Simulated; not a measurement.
# InP (P6_3mc): a series of runs

Runs on InP. Level: r2SCAN. Tasks: single point, equation of state.

All numbers are computed with an electronic-structure code; they aren't measurements. Logs are shortened: lines on timing, memory, paths and dates and some standing lists are left out, and cuts for length are marked.

### Step 1. Starting point

Symmetry: P6_3mc, No. 186, hexagonal system. The conventional cell has a = 4.168 Å, b = 4.168 Å, c = 6.840 Å, α = 90.00°, β = 90.00°, γ = 120.00°. Around In (site symmetry 3m) lie 4 P at 2.55 to 2.56 Å. P (site symmetry 3m) is surrounded by 4 In at 2.55 to 2.56 Å.

Measurements of this composition are mostly on another form, of space group No. 216.

### Step 2. Single point, r2SCAN, 24.18 Å³/atom (volume scaled by 0.94)

Contents of input.yaml:

```yaml
crystal:
  lattice:
    - [4.0830232956, 0.0, 0.0]
    - [-2.0415116477, 3.5360018982, 0.0]
    - [0.0, 0.0, 6.7003592563]
  atoms:
    - { symbol: In, position: [0.3333333333, 0.6666666667, 0.00019625] }
    - { symbol: In, position: [0.6666666667, 0.3333333333, 0.50019625] }
    - { symbol: P, position: [0.3333333333, 0.6666666667, 0.37480475] }
    - { symbol: P, position: [0.6666666667, 0.3333333333, 0.87480475] }
hamiltonian:
  xc: r2scan
  pseudopotentials: { kind: paw }
kpoints:
  mp_grid: { grid: [7, 7, 4] }
scf:
  occupations: { method: fermi_dirac, width: 0.05 }
output:
  forces: true
  stress: true
  eigenvalues: true
  write_density: true
  write_potential: true
  elf: true
  volumetric_format: npy
```

Potentials or basis: built-in PAW.

On the command line:

```sh
$ dft run input.yaml --threads 2 --pin off --max-ram 5632MiB --backend cpu --events-out ev --progress --plain --runs-dir out
```

What it wrote:

```text
Warning: RAYON_NUM_THREADS=2 ignored (pool sized by the plan → 2); use --threads N
Engine: dft, aarch64-unknown-linux-gnu
Pseudopotentials: kind: paw
Pseudopotential: In, paw, valence charge 13, recommended cutoff 500 eV (meta_gga), In.paw
Pseudopotential: P, paw, valence charge 5, recommended cutoff 500 eV (meta_gga), P.paw
Functional definition: r2SCAN
  parameter k0 = 0.174
  parameter k1 = 0.065
  parameter a1 = 4.9479
  exchange = r2scan_x(k0 = k0, k1 = k1, a1 = a1)
  correlation = r2scan_c
Crystal: 4 atoms, lattice volume = 96.737 Å³
Basis set: ecut = 500 eV, 2515 PW (Γ), exchange–correlation on 120×120×200 points (64 copies of the dense FFT grid, shifted against one another)
Bands: 22, of which v1, the nominal top of the filled ones, is band 18 counted from 1 (17 counted from 0)
Symmetry: 12 space group operations
Space group: P63mc (ITA 186), of the structure as read, at distance tolerance 4.6e-5 Å
k-points: 24 of 196 (time reversal used)
Non-local potential: In, projectors of the file, l = 0: 2, l = 1: 2, l = 2: 2, l = 3: 2
Non-local potential: P, projectors of the file, l = 0: 2, l = 1: 2, l = 2: 2
PAW form: soft (Blöchl's): semilocal exchange-correlation on the pseudo side does not see the compensation charge
PAW frozen core: In, regenerated for the run's functional (the file was generated under x = pbe(κ = 0.804, μ = 0.2195149727645171), c = pbe(β = 0.06672455060314922))
PAW frozen core: P, regenerated for the run's functional (the file was generated under x = pbe(κ = 0.804, μ = 0.2195149727645171), c = pbe(β = 0.06672455060314922))
PAW one-centre angular grid: In, 590 points (default); XC on 289 of its mesh's 2783 points in the sphere
PAW one-centre angular grid: P, 302 points (default); XC on 160 Gauss nodes
Initial density: superposition of atomic densities (neutral atoms: chi_scale 0, normalization atom), corrected by the library's trained network
Initial wavefunctions: pseudopotential atomic-orbital guess
Functional: x = r2scan, c = r2scan; τ floored in thin density (d = 2e-4 eV/Å³)
SCF iter   1: F=—  HF=-12743.342448 eV  |F-HF|=—  |Δ(HF+E_count)|=         —  Δρ=6.84e-3  dr2=3.38e-2  dr2_τ=2.64e-2  ethr=1.77e-3  ⟨swp⟩=7.3  Hψ=2881  notcnv=0
preconditioner: auto → Resta (q_TF=auto, 2.314 Å⁻¹)  ε∞=3.5  [insulator: Δε(μ)=1.419 eV  Ē_g=14.233 eV  σ=0.050 eV  W_gap=1.00  n_scr=22 (ndim 8)  ℏωp=22.7 eV  f_vac=0.027  D(μ)=0.00/eV (n_scr^D=0)  ε∞_Penn≈3.5]
SCF iter   2: F=—  HF=-12743.363046 eV  |F-HF|=—  |Δ(HF+E_count)|=   2.06e-2  Δρ=2.63e-3  dr2=3.86e-3  dr2_τ=1.88e-4  ethr=9.38e-5  ⟨swp⟩=3.2  Hψ=1359  notcnv=0
SCF iter   3: F=—  HF=-12743.363331 eV  |F-HF|=—  |Δ(HF+E_count)|=   2.85e-4  Δρ=8.85e-4  dr2=5.44e-4  dr2_τ=1.61e-5  ethr=1.07e-5  ⟨swp⟩=2.6  Hψ=971  notcnv=0
SCF iter   4: F=—  HF=-12743.363469 eV  |F-HF|=—  |Δ(HF+E_count)|=   1.38e-4  Δρ=9.64e-5  dr2=1.46e-5  dr2_τ=4.54e-7  ethr=1.51e-6  ⟨swp⟩=2.1  Hψ=724  notcnv=0
SCF iter   5: F=—  HF=-12743.363471 eV  |F-HF|=—  |Δ(HF+E_count)|=   1.80e-6  Δρ=1.55e-5  dr2=2.57e-7  dr2_τ=2.40e-8  ethr=4.04e-8  ⟨swp⟩=2.0  Hψ=923  notcnv=0
SCF iter   6: F=-12743.363471 eV  HF=-12743.363471 eV  |F-HF|=6.34e-9  |Δ(HF+E_count)|=   6.14e-8  Δρ=3.22e-6  dr2=1.33e-8  dr2_τ=2.73e-10  ethr=2.78e-10  ⟨swp⟩=12.3  Hψ=4232  notcnv=0
SCF 1 converged in 6 iterations: F = -12743.363471 eV  dr2 = 1.33e-8
SCF converged after 6 iterations
Free energy (F): -12743.363471 eV
Harris-Foulkes:  -12743.363471 eV  (|F-HF|=6.34e-9)
Internal energy: -12743.363471 eV  (E = F + TS)
E sigma→0 (E₀):  -12743.363471 eV
Fermi energy:    8.145252 eV
--- Per-component energies (eV) ---
  E_band       = -108.300119
  E_kinetic    = 629.741859
  E_local      = -2756.341193  (includes V_loc(G=0)·N_el)
  E_nonlocal   = 803.595199
  E_hartree    = 1091.883140
  E_xc         = -519.511780
  E_vxc        = -344.549545  (∫ρ·V_xc dr)
  E_paw        = -9522.935315  (= ΣΔE_a)
  E_vpaw       = -644.998895  (= ΣTr[D̂ρ^β])
  E_aug_tail   = 0.000016  (compensation charges beyond the density's cutoff)
  E_vtau       = 20.486019  (kinetic-family band-sum trace: ∫τ·v_τ [+ j·A + Jᵃ·Aᵃ] dr)
  E_ewald      = -2471.544804
  E_core_change = 1.749407  (= ΣΔE_core)
  E_smearing   = -0.000000  (= −TS)
  E_closure    = -0.000000  (closes the sum)
  Σ components = -12743.363471   (vs F -12743.363471, Δ=0.00e0)
--- Forces (eV/Å), atoms counted from 1 ---
  atom   1  In    -0.00000000    -0.00000000     0.01851136
  atom   2  In    -0.00000000     0.00000000     0.01851136
  atom   3  P      0.00000000    -0.00000000    -0.01851691
  atom   4  P      0.00000000     0.00000000    -0.01851691
  max |Σ_I F_I| component: 1.11e-5 eV/Å
--- Stress (GPa, compression-positive) ---
        4.937454      -0.000000       0.000000
       -0.000000       4.937454       0.000000
        0.000000       0.000000       5.006146
  P = ⅓ Tr σ = 4.9604 GPa (49.604 kbar)
--- Band table (eV; the first three rows and the last of 24) ---
  k-point 0: bands = ["-7.6111", "-7.4535", "-7.4451", "-7.4451", "-7.4162", "-7.4162", "-7.2822", "-7.2822", "-7.2415", "-7.2415", "-4.9590", "-3.0053", "1.2218", "6.2471", "6.2471", "7.2701", "7.3857", "7.3857", "8.8654", "9.0780", "11.6580", "11.6580"]
  k-point 1: bands = ["-7.5895", "-7.4785", "-7.4417", "-7.4417", "-7.4213", "-7.4213", "-7.2754", "-7.2754", "-7.2466", "-7.2466", "-4.7596", "-3.4447", "2.0034", "5.7878", "6.3882", "6.3882", "7.1860", "7.1860", "9.2490", "9.8368", "11.8194", "11.8194"]
  k-point 2: bands = ["-7.5356", "-7.5356", "-7.4324", "-7.4324", "-7.4324", "-7.4324", "-7.2602", "-7.2602", "-7.2602", "-7.2602", "-4.2008", "-4.2008", "3.7446", "3.7446", "6.7589", "6.7589", "6.7589", "6.7589", "9.7114", "9.7114", "12.2833", "12.2833"]
  k-point 23: bands = ["-7.6360", "-7.6360", "-7.3774", "-7.3774", "-7.3695", "-7.3695", "-7.2748", "-7.2748", "-7.2568", "-7.2568", "-2.5138", "-2.5138", "1.4544", "1.4544", "3.9934", "3.9934", "5.7147", "5.7147", "10.3589", "10.3589", "12.4009", "12.4009"]
```

rho_z.tsv:

```text
# z_ang	rho[e/angstrom^3]
# format = dft-planar-average/11
# lattice	4.083023296	-0.000000000	0.000000000
# lattice	-2.041511648	3.536001898	0.000000000
# lattice	0.000000000	0.000000000	6.700359256
# sites	4
# site	49	0.000000000	2.357334599	0.001314946
# site	49	2.041511648	1.178667299	3.351494574
# site	15	0.000000000	2.357334599	2.511326476
# site	15	2.041511648	1.178667299	5.861506104
0.000000	9.256860e-1
0.134007	8.464580e-1
0.268014	6.935180e-1
0.402022	5.131834e-1
0.536029	3.490515e-1
0.670036	2.269293e-1
[... 42 lines left out ...]
6.432345	8.072211e-1
6.566352	9.077182e-1
```

v_z.tsv:

```text
# z_ang	v_es[eV]	v_tot[eV]
# format = dft-planar-average/11
# xc	r2scan
# density_cutoff_ev	2000
# datasets	In=:simpson_from_first_knot:soft:shift=0	P=:simpson_from_first_knot:soft:shift=0
# lattice	4.083023296	-0.000000000	0.000000000
# lattice	-2.041511648	3.536001898	0.000000000
# lattice	0.000000000	0.000000000	6.700359256
# sites	4
# site	49	0.000000000	2.357334599	0.001314946
# site	49	2.041511648	1.178667299	3.351494574
# site	15	0.000000000	2.357334599	2.511326476
# site	15	2.041511648	1.178667299	5.861506104
0.000000	-4.522361e-1	-1.352201e1
0.134007	3.702672e-1	-1.213675e1
0.268014	1.300421e0	-1.043763e1
0.402022	2.462096e0	-8.301660e0
0.536029	3.868961e0	-5.706299e0
0.670036	5.454327e0	-2.904166e0
[... 42 lines left out ...]
6.432345	-2.320257e0	-1.574017e1
6.566352	-1.355464e0	-1.477392e1
```

Run time: 15 s. Hardware: 2 threads of Arm Neoverse N1, shared host; peak memory 0.49 GiB.

Results:

- Free energy: -12743.3635 eV
- Pressure: 5.0 GPa
- Largest force: 0.019 eV/Å
- Band gap on the k mesh: 1.48 eV, direct

Caveat: odd divisions of the mesh miss points on the zone boundary, where band edges often lie, so the gap on the mesh can be too wide; spin-orbit coupling is left out, which moves the levels of the heavy elements; the PAW data sets come from PBE, with cores solved anew for the run's functional, which leaves a small shift of forces and pressure.

### Step 3. Single point, r2SCAN, 24.70 Å³/atom (volume scaled by 0.96)

Changes to input.yaml since step 2:

```diff
@@ -2,5 +2,5 @@
   lattice:
-    - [4.0830232956, 0.0, 0.0]
-    - [-2.0415116477, 3.5360018982, 0.0]
-    - [0.0, 0.0, 6.7003592563]
+    - [4.1117779281, 0.0, 0.0]
+    - [-2.055888964, 3.5609041404, 0.0]
+    - [0.0, 0.0, 6.7475464396]
   atoms:
```

Potentials or basis: built-in PAW.

On the command line:

```sh
$ dft run input.yaml --threads 2 --pin off --max-ram 5632MiB --backend cpu --events-out ev --progress --plain --runs-dir out
```

Wall time 15 s (2 threads of Arm Neoverse N1, shared host); peak memory 0.49 GiB.

The run converged. Its results:

```
Free energy            : -12743.4154 eV
Pressure               : 3.2 GPa
Largest force          : 0.012 eV/Å
Band gap on the k mesh : 1.35 eV, direct
```

Caveat: odd divisions of the mesh miss points on the zone boundary, where band edges often lie, so the gap on the mesh can be too wide; spin-orbit coupling is left out, which moves the levels of the heavy elements; the PAW data sets come from PBE, with cores solved anew for the run's functional, which leaves a small shift of forces and pressure.

### Step 4. Single point, r2SCAN, 25.21 Å³/atom (volume scaled by 0.98)

Changes to input.yaml since step 3:

```diff
@@ -2,5 +2,5 @@
   lattice:
-    - [4.1117779281, 0.0, 0.0]
-    - [-2.055888964, 3.5609041404, 0.0]
-    - [0.0, 0.0, 6.7475464396]
+    - [4.1401359134, 0.0, 0.0]
+    - [-2.0700679567, 3.5854628761, 0.0]
+    - [0.0, 0.0, 6.7940827132]
   atoms:
@@ -21,5 +21 @@
   eigenvalues: true
-  write_density: true
-  write_potential: true
-  elf: true
-  volumetric_format: npy
```

On the command line:

```sh
$ dft run input.yaml --threads 2 --pin off --max-ram 5632MiB --backend cpu --events-out ev --progress --plain --runs-dir out
```

Wall time 12 s (2 threads of Arm Neoverse N1, shared host); peak memory 0.53 GiB.

Results (log left out):

| Property | Result |
| --- | --- |
| Free energy | -12743.4453 eV |
| Pressure | 1.5 GPa |
| Largest force | 0.007 eV/Å |
| Band gap on the k mesh | 1.23 eV, direct |

Caveat: odd divisions of the mesh miss points on the zone boundary, where band edges often lie, so the gap on the mesh can be too wide; spin-orbit coupling is left out, which moves the levels of the heavy elements; the PAW data sets come from PBE, with cores solved anew for the run's functional, which leaves a small shift of forces and pressure.

### Step 5. Single point, r2SCAN, 25.73 Å³/atom

Changes to input.yaml since step 4:

```diff
@@ -2,5 +2,5 @@
   lattice:
-    - [4.1401359134, 0.0, 0.0]
-    - [-2.0700679567, 3.5854628761, 0.0]
-    - [0.0, 0.0, 6.7940827132]
+    - [4.1681106533, 0.0, 0.0]
+    - [-2.0840553266, 3.6096897115, 0.0]
+    - [0.0, 0.0, 6.83999007]
   atoms:
@@ -21 +21,5 @@
   eigenvalues: true
+  write_density: true
+  write_potential: true
+  elf: true
+  volumetric_format: npy
```

On the command line:

```sh
$ dft run input.yaml --threads 2 --pin off --max-ram 5632MiB --backend cpu --events-out ev --progress --plain --runs-dir out
```

Run time: 15 s. Hardware: 2 threads of Arm Neoverse N1, shared host; peak memory 0.53 GiB.

The run converged. Its results:

```yaml
Free_energy: -12743.4555 eV
Pressure: 0.1 GPa
Band_gap_on_the_k_mesh: 1.11 eV, direct
```

Caveat: odd divisions of the mesh miss points on the zone boundary, where band edges often lie, so the gap on the mesh can be too wide; spin-orbit coupling is left out, which moves the levels of the heavy elements; the PAW data sets come from PBE, with cores solved anew for the run's functional, which leaves a small shift of forces and pressure.

### Step 6. Single point, r2SCAN, 26.24 Å³/atom (volume scaled by 1.02)

Changes to input.yaml since step 5:

```diff
@@ -2,5 +2,5 @@
   lattice:
-    - [4.1681106533, 0.0, 0.0]
-    - [-2.0840553266, 3.6096897115, 0.0]
-    - [0.0, 0.0, 6.83999007]
+    - [4.1957148396, 0.0, 0.0]
+    - [-2.0978574197, 3.6335956381, 0.0]
+    - [0.0, 0.0, 6.8852893376]
   atoms:
@@ -21,5 +21 @@
   eigenvalues: true
-  write_density: true
-  write_potential: true
-  elf: true
-  volumetric_format: npy
```

Potentials or basis: built-in PAW.

On the command line:

```sh
$ dft run input.yaml --threads 2 --pin off --max-ram 5632MiB --backend cpu --events-out ev --progress --plain --runs-dir out
```

Wall time 13 s (2 threads of Arm Neoverse N1, shared host); peak memory 0.55 GiB.

Results (log left out):

| Item | Value |
| --- | --- |
| Free energy | -12743.4481 eV |
| Pressure | -1.2 GPa |
| Band gap on the k mesh | 0.99 eV, direct |

Caveat: odd divisions of the mesh miss points on the zone boundary, where band edges often lie, so the gap on the mesh can be too wide; spin-orbit coupling is left out, which moves the levels of the heavy elements; the PAW data sets come from PBE, with cores solved anew for the run's functional, which leaves a small shift of forces and pressure.

### Step 7. Single point, r2SCAN, 26.76 Å³/atom (volume scaled by 1.04)

Changes to input.yaml since step 6:

```diff
@@ -2,5 +2,5 @@
   lattice:
-    - [4.1957148396, 0.0, 0.0]
-    - [-2.0978574197, 3.6335956381, 0.0]
-    - [0.0, 0.0, 6.8852893376]
+    - [4.2229605046, 0.0, 0.0]
+    - [-2.1114802522, 3.6571910761, 0.0]
+    - [0.0, 0.0, 6.9300002615]
   atoms:
```

On the command line:

```sh
$ dft run input.yaml --threads 2 --pin off --max-ram 5632MiB --backend cpu --events-out ev --progress --plain --runs-dir out
```

It took 13 s on 2 threads of Arm Neoverse N1, shared host; peak memory 0.54 GiB.

It converged, with:

| Quantity | Value |
| --- | --- |
| Free energy | -12743.4249 eV |
| Pressure | -2.4 GPa |
| Largest force | 0.007 eV/Å |
| Band gap on the k mesh | 0.87 eV, direct |

Caveat: odd divisions of the mesh miss points on the zone boundary, where band edges often lie, so the gap on the mesh can be too wide; spin-orbit coupling is left out, which moves the levels of the heavy elements; the PAW data sets come from PBE, with cores solved anew for the run's functional, which leaves a small shift of forces and pressure.

### Step 8. Single point, r2SCAN, 27.27 Å³/atom (volume scaled by 1.06)

Changes to input.yaml since step 7:

```diff
@@ -2,5 +2,5 @@
   lattice:
-    - [4.2229605046, 0.0, 0.0]
-    - [-2.1114802522, 3.6571910761, 0.0]
-    - [0.0, 0.0, 6.9300002615]
+    - [4.2498590674, 0.0, 0.0]
+    - [-2.1249295336, 3.6804859148, 0.0]
+    - [0.0, 0.0, 6.9741415806]
   atoms:
```

On the command line:

```sh
$ dft run input.yaml --threads 2 --pin off --max-ram 5632MiB --backend cpu --events-out ev --progress --plain --runs-dir out
```

Run time: 13 s. Hardware: 2 threads of Arm Neoverse N1, shared host; peak memory 0.55 GiB.

Results (log left out):

```yaml
Free_energy: -12743.3876 eV
Pressure: -3.4 GPa
Largest_force: 0.011 eV/Å
Band_gap_on_the_k_mesh: 0.76 eV, direct
```

Caveat: odd divisions of the mesh miss points on the zone boundary, where band edges often lie, so the gap on the mesh can be too wide; spin-orbit coupling is left out, which moves the levels of the heavy elements; the PAW data sets come from PBE, with cores solved anew for the run's functional, which leaves a small shift of forces and pressure.

### Step 9. Equation of state, r2SCAN

Potentials or basis: built-in PAW.

This step only gathers the single runs of the series.

Results:

```
Equilibrium volume                        : 25.76 Å³/atom
Bulk modulus at fixed shape and positions : 68 GPa
Pressure derivative of the bulk modulus   : 4.5
```

Energy against volume, from the lowest point:
| volume (Å³/atom) | energy (meV/atom) |
| --- | --- |
| 24.184 | 23.01 |
| 24.699 | 10.03 |
| 25.213 | 2.55 |
| 25.728 | 0.00 |
| 26.242 | 1.85 |
| 26.757 | 7.65 |
| 27.272 | 16.97 |

Caveat: the cell was scaled at fixed shape and fractional positions, which overstates the stiffness of a crystal with free parameters, most of all of layers and chains; the PAW data sets were made with another functional, which shifts forces and pressure a little.
